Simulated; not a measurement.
**Energy ranking of HfCl4 structures**

Theory: DFT PBE, scalar-relativistic, plane waves, PAW. Settings: cutoff 420 eV, Γ-centred meshes no coarser than 0.19 Å⁻¹ for metals and 0.3 Å⁻¹ for insulators (2π included), Gaussian smearing.

These are static lattice energies at zero pressure. Larger cells and other orderings weren't all tried, so the list isn't exhaustive. No dispersion correction is applied, so the spacing between layers, chains or molecules is poorly fixed, and with it the volume and density (HfCl4 P2/c, HfCl4 I-43m). Spin–orbit coupling is left out. No run is spin-polarised.

```json
{"#": "1", "started from": "database cell", "space group": "P2/c (No. 13)", "atoms": "10", "V (Å³/atom)": "35.3", "ΔE (meV/atom)": "0", "gap on mesh (eV)": "4.18"}
{"#": "2", "started from": "sites of a reported SiF4 cell", "space group": "I-43m (No. 217)", "atoms": "5", "V (Å³/atom)": "49.0", "ΔE (meV/atom)": "52", "gap on mesh (eV)": "5.07"}
```

The lowest structure: Space group P2/c (No. 13), monoclinic, a = 7.007 Å, b = 8.325 Å, c = 6.322 Å, β = 106.8°. Around Hf lie 2 Cl at 2.32 Å, 2 Cl at 2.50 Å and 2 Cl at 2.67 Å; around Cl on Wyckoff site g (4 atoms of the primitive cell) lie 1 Hf at 2.50 Å and 1 Hf at 2.67 Å; around Cl on Wyckoff site g (4 atoms of the primitive cell) lie 1 Hf at 2.32 Å. Its energy against the elements is -1.875 eV/atom. The zero of energy is the lowest elemental structures computed at the same level (Cl₂ as a molecule); no fitted shifts are applied.

Space group P2/c (No. 13). a = 7.007 Å, b = 8.325 Å, c = 6.322 Å, α = 90.00°, β = 106.78°, γ = 90.00°
| atom | site | symmetry | x | y | z |
| --- | --- | --- | --- | --- | --- |
| Hf | 2f | 2 | 0.5000 | 0.6466 | 0.7500 |
| Cl | 4g | 1 | 0.2977 | 0.4043 | 0.5098 |
| Cl | 4g | 1 | 0.2694 | 0.1734 | 0.0397 |

The second: Space group I-43m (No. 217), cubic, a = 7.885 Å. Hf is coordinated by 4 Cl at 2.31 Å; Cl has 1 Hf at 2.31 Å.

Time and hardware: 7 of the runs behind this (inputs of 2 to 10 atoms) took 5.9 s to 2.2 min of wall time each (median 18 s), on 1 to 8 threads of various AMD EPYC and Intel Xeon processors (where recorded). For example: PBE relaxation (2 atoms), 20 s on one thread; PBE cell relaxation (4 runs, 2 to 10 atoms), 14 s to 2.2 min each on 1 to 8 threads. Launch command of the longest: `dft run input.yaml --threads 1 --pin off --max-ram 2560MiB --backend cpu --events-out ev --progress --plain --runs-dir out`. This isn't a like-for-like benchmark. Some hosts were shared, and the program was a development build.
